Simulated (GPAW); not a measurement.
## Nb2InS4: single point with PBEsol

The system is Nb2InS4, a slab with vacuum.

```
CELL_PARAMETERS angstrom
3.33886 0.00000 0.00000
-1.66943 2.89154 0.00000
0.00000 0.00000 26.87560
ATOMIC_POSITIONS crystal
S 0.33333 0.66667 0.27906
Nb 0.66667 0.33333 0.33729
S 0.33333 0.66667 0.39553
In 0.33333 0.66667 0.50000
S 0.33333 0.66667 0.60447
Nb 0.66667 0.33333 0.66271
S 0.33333 0.66667 0.72094
```

The cell isn't the ideal one: the (0 0 1) slab of NbInS2, cut from the database cell, not relaxed.

```yaml
Program: GPAW 26.7.0
Task: single point
Functional: PBEsol
Potentials_or_basis: PAW data sets generated in the run's folder for this functional
Cutoff: 450 eV
Basis: pw
k_mesh: 9 × 9 × 1
Occupations: fermi-dirac, width 0.05 eV
Spin: no spin polarisation
Maxiter: 150
Dipole_layer: yes
```

```json
{
  "Largest force": "0.607 eV/Å",
  "Band gap on the k mesh": "none (metal or under the smearing width)",
  "Dipole across the slab": "0.00 e·Å",
  "Work function of the upper face": "5.97 eV",
  "Work function of the lower face": "5.97 eV"
}
```

Forces on the atoms (eV/Å):
```
S    0.000  0.000  0.607
Nb   0.000  0.000 -0.194
S    0.000  0.000 -0.265
In   0.000  0.000  0.000
S    0.000  0.000  0.265
Nb   0.000  0.000  0.194
S    0.000  0.000 -0.607
```

Levels at points of the mesh, in eV from the Fermi level:
```tsv
k point	band 30	band 31	band 32	band 33	band 34	band 35
(0.00, 0.00, 0.00)	-1.29	0.32	0.85	2.64	2.64	2.67
```

Run time: 89 s on 1 thread of Arm Neoverse V2, with other jobs on the host, peak memory 0.29 GiB.
